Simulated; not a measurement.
Input of a run:

input.yaml

```yaml
crystal:
  lattice:
    - [3.92, 0.0, 0.0]
    - [0.0, 3.92, 0.0]
    - [0.0, 0.0, 3.92]
  atoms:
    - { symbol: La, position: [0.0, 0.0, 0.0] }
    - { symbol: Ti, position: [0.5, 0.5, 0.5] }
    - { symbol: O, position: [0.5, 0.0, 0.5] }
    - { symbol: O, position: [0.0, 0.5, 0.5] }
    - { symbol: O, position: [0.5, 0.5, 0.0] }
hamiltonian:
  xc: pbesol
  pseudopotentials: { kind: paw }
kpoints:
  mp_grid: { grid: [7, 7, 7] }
  band_path:
    path:
      - [[0.0, 0.0, 0.0], [0.0, 0.5, 0.0], [0.5, 0.5, 0.0], [0.0, 0.0, 0.0], [0.5, 0.5, 0.5], [0.0, 0.5, 0.0]]
      - [[0.5, 0.5, 0.0], [0.5, 0.5, 0.5]]
    npoints: 14
scf:
  occupations: { method: fermi_dirac, width: 0.05 }
  n_extra_bands: 12
output:
  forces: true
  stress: true
  eigenvalues: true
  fatbands: true
```

Potentials or basis: built-in PAW.

Command:

```sh
$ dft run input.yaml --threads 2 --pin off --max-ram 5632MiB --backend cpu --events-out ev --progress --plain --runs-dir out
```

Question: What does it give for the band gap on the k mesh?

Answer: None (metal or under the smearing width).

Question: What does it give for the pressure?

Answer: -2.2 GPa.

Levels at the corners of the path, in eV from the Fermi level:
```
point  band 17  band 18  band 19  band 20  band 21  band 22  band 23  band 24
    Γ    -5.03    -3.71    -3.71    -3.71    -0.80    -0.80    -0.80    -0.23
    X    -5.75    -5.75    -4.17    -4.17    -0.58     0.78     0.95     0.95
    M    -5.04    -4.95    -4.95    -3.80     0.84     0.84     1.08     1.14
    Γ    -5.03    -3.71    -3.71    -3.71    -0.80    -0.80    -0.80    -0.23
    R    -6.67    -3.76    -3.76    -3.76     0.89     0.89     0.89     1.21
    X    -5.75    -5.75    -4.17    -4.17    -0.58     0.78     0.95     0.95
    M    -5.04    -4.95    -4.95    -3.80     0.84     0.84     1.08     1.14
    R    -6.67    -3.76    -3.76    -3.76     0.89     0.89     0.89     1.21
```

Caveat: the pressure holds a Pulay correction of +0.6 GPa for the finite cutoff; spin-orbit coupling is left out, which moves the levels of the heavy elements; an odd number of electrons without spin polarisation forces a metal; a magnetic or distorted state may lie lower; semilocal functionals often make such compounds metallic where correlation or magnetic order opens a gap, which also shifts bond lengths; the PAW data sets come from PBE, with cores solved anew for the run's functional, which leaves a small shift of forces and pressure.
